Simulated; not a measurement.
Crystal: NbRh.

```
Rh Nb
1.0
     2.84200    0.00000    0.00000
     0.00000    2.84200    0.00000
     0.00000    0.00000    3.80900
Rh Nb
1 1
Cartesian
  1.4210 1.4210 1.9045
  0.0000 0.0000 0.0000
```

Base run:

```yaml
Program: an electronic-structure code
Functional: PBE
Potentials_or_basis: built-in PAW
Cutoff: "420 eV (not typed: the program's choice for these potentials)"
k_mesh: 9 × 9 × 7
Occupations: fermi-dirac, width 0.05 eV
Spin: no spin polarisation
```

Its results: band gap on the k mesh none (metal or under the smearing width); pressure 7.3 GPa.

The run is repeated on the same cell with these changes: functional from PBE to LDA. What comes out?

Band gap on the k mesh none (metal or under the smearing width); pressure -6.0 GPa.

LDA binds more tightly than PBE, so the same cell stands under less pressure.

Caveats: the PAW data sets come from PBE, with cores solved anew for the run's functional, which leaves a small shift of forces and pressure (some runs).

Wall time of the runs with 2 atoms in the input: PBE band structure, 1.9 s; LDA band structure, 2.5 s. They ran on 2 threads of Arm Neoverse V2. This isn't a like-for-like benchmark. The hosts were shared, and the program was a development build.
